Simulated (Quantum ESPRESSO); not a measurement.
GdZn:

```
CELL_PARAMETERS angstrom
3.61800 0.00000 0.00000
0.00000 3.61800 0.00000
0.00000 0.00000 3.61800
ATOMIC_POSITIONS crystal
Gd 0.00668 0.00107 0.01219
Zn 0.50884 0.49561 0.49543
```

The cell isn't the ideal one: atoms moved at random, drawn with an rms of 0.05 Å.

A run of Quantum ESPRESSO 7.5 on this cell left the log below. Logs are shortened: lines on timing, memory, paths and dates and some standing lists are left out, and cuts for length are marked.

```text
This program is part of the open-source Quantum ESPRESSO suite
     for quantum simulation of materials; please cite
         "P. Giannozzi et al., J. Phys.:Condens. Matter 21 395502 (2009);
         "P. Giannozzi et al., J. Phys.:Condens. Matter 29 465901 (2017);
         "P. Giannozzi et al., J. Chem. Phys. 152 154105 (2020);
     in publications or presentations arising from this work. More details at

     file Gd.paw.z_18.atompaw.wentzcovitch.v1.2.upf: wavefunction(s)  6S 0P 5D 0D 4F 0F renormalized

     IMPORTANT: XC functional enforced from input :
     Exchange-correlation= PBESOL
                           (   1   4  10   8   0   0   0)
     Any further DFT definition will be discarded
     Please, verify this is what you really want

     K-points division:     npool     =       2
     Subspace diagonalization in iterative solution of the eigenvalue problem:
     a serial algorithm will be used

     G-vector sticks info
     --------------------
     sticks:   dense  smooth     PW     G-vecs:    dense   smooth      PW
     Sum        1633     821    241                49557    17557    2897

     Using Slab Decomposition

     bravais-lattice index     =            0
     lattice parameter (alat)  =       6.8370  a.u.
     unit-cell volume          =     319.5967 (a.u.)^3
     number of atoms/cell      =            2
     number of atomic types    =            2
     number of electrons       =        38.00
     number of Kohn-Sham states=           30
     kinetic-energy cutoff     =      55.0000  Ry
     charge density cutoff     =     440.0000  Ry
     scf convergence threshold =      4.0E-10
     mixing beta               =       0.3000
     number of iterations used =            8  plain     mixing
     Exchange-correlation= PBESOL
                           (   1   4  10   8   0   0   0)

     celldm(1)=   6.837029  celldm(2)=   0.000000  celldm(3)=   0.000000
     celldm(4)=   0.000000  celldm(5)=   0.000000  celldm(6)=   0.000000

     crystal axes: (cart. coord. in units of alat)
               a(1) = (   1.000000   0.000000   0.000000 )
               a(2) = (   0.000000   1.000000   0.000000 )
               a(3) = (   0.000000   0.000000   1.000000 )

     reciprocal axes: (cart. coord. in units 2 pi/alat)
               b(1) = (  1.000000  0.000000  0.000000 )
[... 32 lines left out ...]

     atomic species   valence    mass     pseudopotential
     Gd               18.00   157.25000     Gd( 1.00)
     Zn               20.00    65.38000     Zn( 1.00)

     Starting magnetic structure
     atomic species   magnetization
     Gd              0.389
     Zn              0.000

     No symmetry found

   Cartesian axes

     site n.     atom                  positions (alat units)
         1        Gd     tau(   1) = (   0.0066770   0.0010690   0.0121930  )
         2        Zn     tau(   2) = (   0.5088370   0.4956050   0.4954330  )

     number of k points=   172  Fermi-Dirac smearing, width (Ry)=  0.0037

     Number of k-points >= 100: set verbosity='high' to print them.

     Dense  grid:    49557 G-vectors     FFT dimensions: (  45,  45,  45)

     Smooth grid:    17557 G-vectors     FFT dimensions: (  36,  36,  36)

     Generating pointlists ...
     new r_m :   0.3515 (alat units)  2.4029 (a.u.) for type    1
     new r_m :   0.3515 (alat units)  2.4029 (a.u.) for type    2

     Initial potential from superposition of free atoms

     starting charge      37.9947, renormalised to      38.0000
     Starting wfcs are   45 randomized atomic wfcs
     Checking if some PAW data can be deallocated...

     Self-consistent Calculation

     iteration #  1     ecut=    55.00 Ry     beta= 0.30
     Davidson diagonalization with overlap
     ethr =  1.00E-02,  avg # of iterations =  4.1

     total energy              =   -1136.12813237 Ry
     estimated scf accuracy    <       2.06598804 Ry
[... 124 lines left out ...]
     iteration # 14     ecut=    55.00 Ry     beta= 0.30
     Davidson diagonalization with overlap
     ethr =  2.41E-12,  avg # of iterations =  2.2

     Magnetic moment per site  (integrated on atomic sphere of radius R)
     atom   1 (R=0.351)  charge= 15.7015  magn=  7.1227
     atom   2 (R=0.351)  charge= 19.3859  magn=  0.0253

     End of self-consistent calculation

     Number of k-points >= 100: set verbosity='high' to print the bands.

     the Fermi energy is    12.5526 ev

!    total energy              =   -1137.54917705 Ry
     estimated scf accuracy    <          1.8E-10 Ry
     smearing contrib. (-TS)   =      -0.00103394 Ry
     internal energy E=F+TS    =   -1137.54814311 Ry

     The total energy is F=E-TS. E is the sum of the following terms:
     one-electron contribution =    -496.84040994 Ry
     hartree contribution      =     267.34826953 Ry
     xc contribution           =     -65.06576776 Ry
     ewald contribution        =    -384.83408700 Ry
     one-center paw contrib.   =    -458.15614793 Ry

     total magnetization       =     7.46 Bohr mag/cell
     absolute magnetization    =     7.47 Bohr mag/cell

     convergence has been achieved in  14 iterations

     Forces acting on atoms (cartesian axes, Ry/au):

     atom    1 type  1   force =     0.00072716   -0.00186209   -0.00566330
     atom    2 type  2   force =    -0.00072716    0.00186209    0.00566330

     Total force =     0.008493     Total SCF correction =     0.000036

     Computing stress (Cartesian axis) and pressure

          total   stress  (Ry/bohr**3)                   (kbar)     P=      -38.01
  -0.00025784  -0.00000033  -0.00000100          -37.93       -0.05       -0.15
  -0.00000033  -0.00025795   0.00000253           -0.05      -37.95        0.37
  -0.00000100   0.00000253  -0.00025927           -0.15        0.37      -38.14

=------------------------------------------------------------------------------=
   JOB DONE.
=------------------------------------------------------------------------------=
```

Q: What input gives this log?

A: Single point with PBEsol, collinear spin, ferromagnetic start. The files as run (others can give the same):

pw.in
```
&CONTROL
  calculation = 'scf'
  prefix = 'pwscf'
  outdir = './tmp'
  pseudo_dir = './pseudo'
  tprnfor = .true.
  tstress = .true.
  disk_io = 'nowf'
/
&SYSTEM
  ibrav = 0
  nat = 2
  ntyp = 2
  ecutwfc = 55
  ecutrho = 440
  nbnd = 30
  input_dft = 'pbesol'
  occupations = 'smearing'
  smearing = 'fd'
  degauss = 0.00367493
  nspin = 2
  starting_magnetization(1) = 0.3889
  starting_magnetization(2) = 0
/
&ELECTRONS
  conv_thr = 4d-10
  electron_maxstep = 120
  mixing_beta = 0.3
/
ATOMIC_SPECIES
Gd   157.2500 Gd.paw.z_18.atompaw.wentzcovitch.v1.2.upf
Zn    65.3800 Zn_pbe_v1.uspp.F.UPF
CELL_PARAMETERS angstrom
   3.6180000000    0.0000000000    0.0000000000
   0.0000000000    3.6180000000    0.0000000000
   0.0000000000    0.0000000000    3.6180000000
ATOMIC_POSITIONS crystal
Gd     0.0066770000    0.0010690000    0.0121930000
Zn     0.5088370000    0.4956050000    0.4954330000
K_POINTS automatic
7 7 7 0 0 0
```

Potentials or basis: SSSP 1.3 efficiency PBE.
Launch:
```bash
$ OMP_NUM_THREADS=1 mpirun -n 2 pw.x -nk 2 -in pw.in > pw.out
```

Caveat: the potentials were made for another functional, which shifts forces and pressure; spin-orbit coupling is left out, which moves the levels of the heavy elements; without U or exact exchange the f levels are misplaced, which can shift volumes.

Timing: the PBEsol single point behind this (2 atoms in its input) took 3.9 min on 2 MPI ranks of Arm Neoverse V2. The host was shared, so the time is rough.
